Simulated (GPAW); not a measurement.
# SrNbO3 (Pm-3m) in GPAW: further runs, part 2 of 2

GPAW 26.7.0. Earlier steps stand in the parts before.

### 4 Relaxation of cell and atoms, PBEsol, target pressure 5 GPa, at which the enthalpy is minimised

File run.py:

```python
from ase import Atoms
from ase.filters import FrechetCellFilter
from ase.io import write
from ase.optimize import BFGS
from ase.units import GPa
from gpaw import GPAW, PW, setup_paths

setup_paths.insert(0, '.')

atoms = Atoms(['Nb', 'Sr', 'O', 'O', 'O'],
              cell=[[4.0696897567, 0.0, 0.0],
                    [0.0, 4.0696897567, 0.0],
                    [0.0, 0.0, 4.0696897567]],
              scaled_positions=[[0.0, 0.0, 0.0],
                                [0.5, 0.5, 0.5],
                                [0.5, 0.0, 0.0],
                                [0.0, 0.0, 0.5],
                                [0.0, 0.5, 0.0]],
              pbc=True)

calc = GPAW(mode=PW(800),
            xc='PBEsol',
            kpts={'size': (6, 6, 6), 'gamma': True},
            occupations={'name': 'fermi-dirac', 'width': 0.05},
            nbands=37,
            convergence={'density': 1e-05, 'forces': 0.0001},
            maxiter=150,
            txt='gpaw.txt')
atoms.calc = calc
opt = BFGS(FrechetCellFilter(atoms, scalar_pressure=5 * GPa), trajectory='relax.traj', logfile='-')
done = opt.run(fmax=0.02, steps=60)
calc.write('gs.gpw')
write('result.traj', atoms)
print('Converged:', done)
print('Cell:', atoms.cell.cellpar().round(4))
print('Volume:', round(atoms.get_volume(), 4))
print(atoms.get_scaled_positions().round(5))
```

Potentials or basis: PAW data sets generated in the run's folder for this functional, pw.

Run with:

```sh
$ gpaw-setup -f PBEsol Nb O Sr
$ OMP_NUM_THREADS=1 python run.py
```

gpaw.txt:

```text
__  _  _
 | _ |_)|_||  |
 |__||  | ||/\| - 26.7.0

Input parameters:
  mode=PW(ecut=800.0),
  convergence={'density': 1e-05, 'forces': 0.0001},
  kpts=MonkhorstPack(size=(6, 6, 6), gamma=True),
  maxiter=150,
  nbands=37,
  occupations=Occupations(name='fermi-dirac', width=0.05),
  xc=XC(name='PBEsol')

Diagonalizing LCAO Hamiltonian
Converting LCAO to pw mode
   .---------.
  /|         |
 * |         |
 | |         |
 | |   Sr    |
 O .---------.
 |O         /
 Nb---O----*

Atoms  # Å, Bohr magnetons
|   | symbol |        x |        y |        z |    initial magnetic moments |
|---|--------|----------|----------|----------|-----------------------------|
| 0 |     Nb | 0.000000 | 0.000000 | 0.000000 | ( 0.0000,  0.0000,  0.0000) |
| 1 |     Sr | 2.034845 | 2.034845 | 2.034845 | ( 0.0000,  0.0000,  0.0000) |
| 2 |      O | 2.034845 | 0.000000 | 0.000000 | ( 0.0000,  0.0000,  0.0000) |
| 3 |      O | 0.000000 | 0.000000 | 2.034845 | ( 0.0000,  0.0000,  0.0000) |
| 4 |      O | 0.000000 | 2.034845 | 0.000000 | ( 0.0000,  0.0000,  0.0000) |

Unit cell  # Å
| periodic |        x |        y |        z |  lengths |    angles |
|----------|----------|----------|----------|----------|-----------|
|      yes | 4.069690 | 0.000000 | 0.000000 | 4.069690 | 90.000000 |
|      yes | 0.000000 | 4.069690 | 0.000000 | 4.069690 | 90.000000 |
|      yes | 0.000000 | 0.000000 | 4.069690 | 4.069690 | 90.000000 |

Number of symmetries: 48
Symmetry operations  # r_c * U_cc + t_c -> r_c
|    | kind |            matrix            |
|----|------|------------------------------|
|  0 |  E   |  1, 0, 0,  0, 1, 0,  0, 0, 1 |
|  1 |  σ   |  1, 0, 0,  0, 1, 0,  0, 0,-1 |
|  2 |  σ   |  1, 0, 0,  0, 0, 1,  0, 1, 0 |
|  3 |  C4  |  1, 0, 0,  0, 0, 1,  0,-1, 0 |
|  4 |  C4  |  1, 0, 0,  0, 0,-1,  0, 1, 0 |
|  5 |  σ   |  1, 0, 0,  0, 0,-1,  0,-1, 0 |
|  6 |  σ   |  1, 0, 0,  0,-1, 0,  0, 0, 1 |
|  7 |  C2  |  1, 0, 0,  0,-1, 0,  0, 0,-1 |
|  8 |  σ   |  0, 1, 0,  1, 0, 0,  0, 0, 1 |
[... 264 lines left out ...]
Forces  # eV/Ang
|        x |        y |        z |
|----------|----------|----------|
|  0.00000 |  0.00000 |  0.00000 |  # Nb   0
|  0.00000 | -0.00000 |  0.00000 |  # Sr   1
| -0.00000 |  0.00000 |  0.00000 |  # O    2
|  0.00000 |  0.00000 | -0.00000 |  # O    3
[... 332 lines left out ...]
|      yes |  0.000000 |  3.970531 | 0.000000 | 3.970531 | 90.000000 |
|      yes | -0.000000 | -0.000000 | 3.970531 | 3.970531 | 90.000000 |

Number of symmetries: 48
Symmetry operations  # r_c * U_cc + t_c -> r_c
|    | kind |            matrix            |
|----|------|------------------------------|
|  0 |  E   |  1, 0, 0,  0, 1, 0,  0, 0, 1 |
|  1 |  σ   |  1, 0, 0,  0, 1, 0,  0, 0,-1 |
|  2 |  σ   |  1, 0, 0,  0, 0, 1,  0, 1, 0 |
|  3 |  C4  |  1, 0, 0,  0, 0, 1,  0,-1, 0 |
|  4 |  C4  |  1, 0, 0,  0, 0,-1,  0, 1, 0 |
|  5 |  σ   |  1, 0, 0,  0, 0,-1,  0,-1, 0 |
|  6 |  σ   |  1, 0, 0,  0,-1, 0,  0, 0, 1 |
|  7 |  C2  |  1, 0, 0,  0,-1, 0,  0, 0,-1 |
|  8 |  σ   |  0, 1, 0,  1, 0, 0,  0, 0, 1 |
[... 254 lines left out ...]
No gap
No difference between direct/indirect transitions

Stress tensor  # eV/Ang^3
|         x |         y |         z |
|-----------|-----------|-----------|
| -0.037763 |  0.000000 |  0.000000 |
|  0.000000 | -0.037763 |  0.000000 |
|  0.000000 |  0.000000 | -0.037763 |

Forces  # eV/Ang
|        x |        y |        z |
|----------|----------|----------|
|  0.00000 |  0.00000 |  0.00000 |  # Nb   0
| -0.00000 |  0.00000 |  0.00000 |  # Sr   1
|  0.00000 |  0.00000 |  0.00000 |  # O    2
| -0.00000 | -0.00000 |  0.00000 |  # O    3
|  0.00000 | -0.00000 | -0.00000 |  # O    4

Interpolating wave functions to new cell

              Sr
       O
         O
       Nb   O

Atoms  # Å, Bohr magnetons
|   | symbol |         x |         y |         z |    initial magnetic moments |
|---|--------|-----------|-----------|-----------|-----------------------------|
| 0 |     Nb |  0.000000 | -0.000000 |  0.000000 | ( 0.0000,  0.0000,  0.0000) |
| 1 |     Sr |  1.988779 |  1.988779 |  1.988779 | ( 0.0000,  0.0000,  0.0000) |
| 2 |      O |  1.988779 | -0.000000 |  0.000000 | ( 0.0000,  0.0000,  0.0000) |
| 3 |      O | -0.000000 | -0.000000 |  1.988779 | ( 0.0000,  0.0000,  0.0000) |
| 4 |      O |  0.000000 |  1.988779 | -0.000000 | ( 0.0000,  0.0000,  0.0000) |

Unit cell  # Å
| periodic |         x |         y |        z |  lengths |    angles |
|----------|-----------|-----------|----------|----------|-----------|
|      yes |  3.977559 | -0.000000 | 0.000000 | 3.977559 | 90.000000 |
|      yes |  0.000000 |  3.977559 | 0.000000 | 3.977559 | 90.000000 |
|      yes | -0.000000 |  0.000000 | 3.977559 | 3.977559 | 90.000000 |

Number of symmetries: 48
Symmetry operations  # r_c * U_cc + t_c -> r_c
|    | kind |            matrix            |
|----|------|------------------------------|
|  0 |  E   |  1, 0, 0,  0, 1, 0,  0, 0, 1 |
|  1 |  σ   |  1, 0, 0,  0, 1, 0,  0, 0,-1 |
|  2 |  σ   |  1, 0, 0,  0, 0, 1,  0, 1, 0 |
|  3 |  C4  |  1, 0, 0,  0, 0, 1,  0,-1, 0 |
|  4 |  C4  |  1, 0, 0,  0, 0,-1,  0, 1, 0 |
|  5 |  σ   |  1, 0, 0,  0, 0,-1,  0,-1, 0 |
|  6 |  σ   |  1, 0, 0,  0,-1, 0,  0, 0, 1 |
|  7 |  C2  |  1, 0, 0,  0,-1, 0,  0, 0,-1 |
|  8 |  σ   |  0, 1, 0,  1, 0, 0,  0, 0, 1 |
[... 252 lines left out ...]
No gap
No difference between direct/indirect transitions

Stress tensor  # eV/Ang^3
|         x |         y |         z |
|-----------|-----------|-----------|
| -0.030759 | -0.000000 |  0.000000 |
| -0.000000 | -0.030759 |  0.000000 |
|  0.000000 |  0.000000 | -0.030759 |

Forces  # eV/Ang
|        x |        y |        z |
|----------|----------|----------|
|  0.00000 |  0.00000 |  0.00000 |  # Nb   0
| -0.00000 | -0.00000 |  0.00000 |  # Sr   1
|  0.00000 |  0.00000 | -0.00000 |  # O    2
|  0.00000 |  0.00000 |  0.00000 |  # O    3
|  0.00000 | -0.00000 |  0.00000 |  # O    4

# Writing to gs.gpw (mode='')
```

stdout:

```text
Step          Energy          fmax
BFGS:    0      -41.810913        1.051320
BFGS:    1      -41.854932        0.923298
BFGS:    2      -41.992289        0.082073
BFGS:    3      -41.993510        0.005643
Converged: True
Cell: [ 3.9776  3.9776  3.9776 90.     90.     90.    ]
Volume: 62.9289
[[0.  0.  0. ]
 [0.5 0.5 0.5]
 [0.5 0.  0. ]
 [0.  0.  0.5]
 [0.  0.5 0. ]]
```

Run time: 3.1 min. Hardware: 1 thread of Arm Neoverse V1, shared host; peak memory 0.31 GiB.

Results:

```
Free energy                                            : -43.9574 eV
Relaxed volume                                         : 12.59 Å³/atom
Relaxed cell                                           : a = 3.978 Å, b = 3.978 Å, c = 3.978 Å, α = 90.00°, β = 90.00°, γ = 90.00°
Space group after relaxing (to 0.05 Å)                 : Pm-3m (No. 221)
Energy change on relaxing (the enthalpy is what falls) : -8.7 meV/atom
Ionic steps                                            : 4
Pressure after relaxing                                : 4.9 GPa
Band gap on the k mesh                                 : none (metal or under the smearing width)
```

The path:
```tsv
step	energy change (eV)	largest force (eV/Å)	pressure (GPa)	volume (Å³)
1	0.0000	0.0000	-7.49	67.40
2	-0.0252	0.0000	-6.07	66.80
3	-0.0319	0.0000	6.05	62.60
4	-0.0435	0.0000	4.93	62.93
```

Final structure:
```yaml
crystal:
  lattice:
    - [3.97756, 0.00000, 0.00000]
    - [0.00000, 3.97756, 0.00000]
    - [0.00000, 0.00000, 3.97756]
  atoms:
    - { symbol: Nb, position: [0.00000, 0.00000, 0.00000] }
    - { symbol: Sr, position: [0.50000, 0.50000, 0.50000] }
    - { symbol: O, position: [0.50000, 0.00000, 0.00000] }
    - { symbol: O, position: [0.00000, 0.00000, 0.50000] }
    - { symbol: O, position: [0.00000, 0.50000, 0.00000] }
```

Caveat: the real-space grid changes only in steps as the cell moves; an odd number of electrons without spin polarisation forces a metal; a magnetic or distorted state may lie lower.

### 5 Relaxation of cell and atoms, PBEsol, target pressure 10 GPa, at which the enthalpy is minimised

run.py: that of step 4 with these lines changed.

```diff
@@ -29,3 +29,3 @@
 atoms.calc = calc
-opt = BFGS(FrechetCellFilter(atoms, scalar_pressure=5 * GPa), trajectory='relax.traj', logfile='-')
+opt = BFGS(FrechetCellFilter(atoms, scalar_pressure=10 * GPa), trajectory='relax.traj', logfile='-')
 done = opt.run(fmax=0.02, steps=60)
```

Run with:

```sh
$ gpaw-setup -f PBEsol Nb O Sr
$ OMP_NUM_THREADS=1 python run.py
```

It took 3.1 min on 1 thread of Arm Neoverse V1, shared host; peak memory 0.31 GiB.

It converged, with:

```yaml
Free_energy: -43.8925 eV
Relaxed_volume: 12.31 Å³/atom
Relaxed_cell: a = 3.948 Å, b = 3.948 Å, c = 3.948 Å, α = 90.00°, β = 90.00°, γ = 90.00°
Space_group_after_relaxing_to_0.05_Å: Pm-3m (No. 221)
Energy_change_on_relaxing_the_enthalpy_is_what_falls: +4.2 meV/atom
Ionic_steps: 4
Pressure_after_relaxing: 9.8 GPa
Band_gap_on_the_k_mesh: none (metal or under the smearing width)
```

Step by step:
| step | energy change (eV) | largest force (eV/Å) | pressure (GPa) | volume (Å³) |
| --- | --- | --- | --- | --- |
| 1 | 0.0000 | 0.0000 | -7.49 | 67.40 |
| 2 | -0.0337 | 0.0000 | -5.49 | 66.56 |
| 3 | 0.0602 | 0.0000 | 12.00 | 60.97 |
| 4 | 0.0212 | 0.0000 | 9.83 | 61.54 |

Final structure:
```
Nb Sr O
1.0
     3.94800    0.00000    0.00000
     0.00000    3.94800    0.00000
     0.00000    0.00000    3.94800
Nb Sr O
1 1 3
Direct
  0.00000 0.00000 0.00000
  0.50000 0.50000 0.50000
  0.50000 0.00000 0.00000
  0.00000 0.00000 0.50000
  0.00000 0.50000 0.00000
```

Levels at points of the mesh, in eV from the Fermi level:
```csv
k point,band 18,band 19,band 20,band 21,band 22,band 23
"(0.00, 0.00, 0.00)",-4.08,-4.08,-4.08,-1.26,-1.26,-1.26
"(0.50, 0.00, 0.00)",-5.72,-4.29,-4.29,-0.93,1.69,1.69
"(0.50, 0.50, 0.00)",-5.31,-4.70,-3.82,1.74,1.74,2.62
"(0.50, 0.50, 0.50)",-3.74,-3.74,-3.74,3.09,3.09,3.09
```

Caveat: the real-space grid changes only in steps as the cell moves; an odd number of electrons without spin polarisation forces a metal; a magnetic or distorted state may lie lower.

### 6 Summary

| cell | target pressure | gap on the mesh (eV) | pressure (GPa) |
| --- | --- | --- | --- |
| relaxed | - | none | 0.0 |
| relaxed to 2 GPa | 2 GPa | none | 2.0 |
| relaxed to 5 GPa | 5 GPa | none | 4.9 |
| relaxed to 10 GPa | 10 GPa | none | 9.8 |

Alike in all rows: task relaxation of cell and atoms; level PBEsol; potentials or basis PAW data sets generated in the run's folder for this functional, pw; no spin polarisation; k mesh 6 × 6 × 6; cutoff (eV) 800; smearing fermi-dirac 0.05 eV.

Caveats: the real-space grid changes only in steps as the cell moves; an odd number of electrons without spin polarisation forces a metal; a magnetic or distorted state may lie lower.

Total energies depend on the potentials used, so only differences within one code and one set of settings carry meaning.
